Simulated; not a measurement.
Ag$_{3}$Sn: the relaxed cell by functional

The starting cell is an entry of the Crystallography Open Database (1972):

```yaml
crystal:
  lattice:
    - [4.78020, 0.00000, 0.00000]
    - [0.00000, 5.96800, 0.00000]
    - [0.00000, 0.00000, 5.18430]
  atoms:
    - { symbol: Ag, position: [0.00000, 0.75000, 0.33690] }
    - { symbol: Ag, position: [0.00000, 0.25000, 0.33690] }
    - { symbol: Ag, position: [0.50000, 0.25000, 0.66310] }
    - { symbol: Ag, position: [0.50000, 0.75000, 0.66310] }
    - { symbol: Ag, position: [0.50000, 0.00000, 0.17230] }
    - { symbol: Ag, position: [0.00000, 0.50000, 0.82770] }
    - { symbol: Sn, position: [0.00000, 0.00000, 0.83130] }
    - { symbol: Sn, position: [0.50000, 0.50000, 0.16870] }
```

Atoms and cell were relaxed at zero pressure with plane-wave PAW DFT (one set of PAW datasets, made under PBE, for all functionals; 420 eV; 7×5×6 Γ-centred mesh, fermi-dirac occupations of width 0.100 eV; no spin polarisation, no spin-orbit coupling, no dispersion correction), keeping the symmetry (Pmmn, No. 59).

Task: How do the functionals compare with each other and with the entry?

Result: The relaxed conventional cells:

| functional | a (Å) | b (Å) | c (Å) | volume (Å³/atom) | formation energy (eV/atom) |
| --- | --- | --- | --- | --- | --- |
| LDA | 4.680 | 5.898 | 5.076 | 17.51 | -0.038 |
| PBEsol | 4.740 | 5.971 | 5.135 | 18.17 | -0.046 |
| PBE | 4.847 | 6.107 | 5.250 | 19.43 | -0.027 |
| the entry | 4.780 | 5.968 | 5.184 | 18.49 | – |

LDA gives the smallest volume and PBE the largest, 10.9 % more, the usual order, since LDA overbinds and PBE's gradient terms loosen the lattice. Against the entry's volume: LDA -5.3 %, PBEsol -1.7 %, PBE +5.1 %; PBEsol comes nearest. The formation energies span 0.02 eV an atom, lowest under PBEsol.

Caveats: each relaxation keeps the start's symmetry, so a distorted cell may lie lower; computed cells are at 0 K with fixed nuclei, while the entry holds thermal expansion, often some tenths of a per cent in volume and more in soft crystals; formation energies are at zero smearing against the elements' usual phases under the same functional, gases as free molecules, uncorrected.

Timing: 4 timed runs behind this (inputs of 8 atoms) took 77 s to 2 min of wall time each, on 2 threads of Arm Neoverse V1. Launch command: `dft run input.yaml --threads 2 --pin off --max-ram 5632MiB --backend cpu --events-out ev --progress --plain --runs-dir out`. The hosts were shared, so the times are rough. The program was a development build.
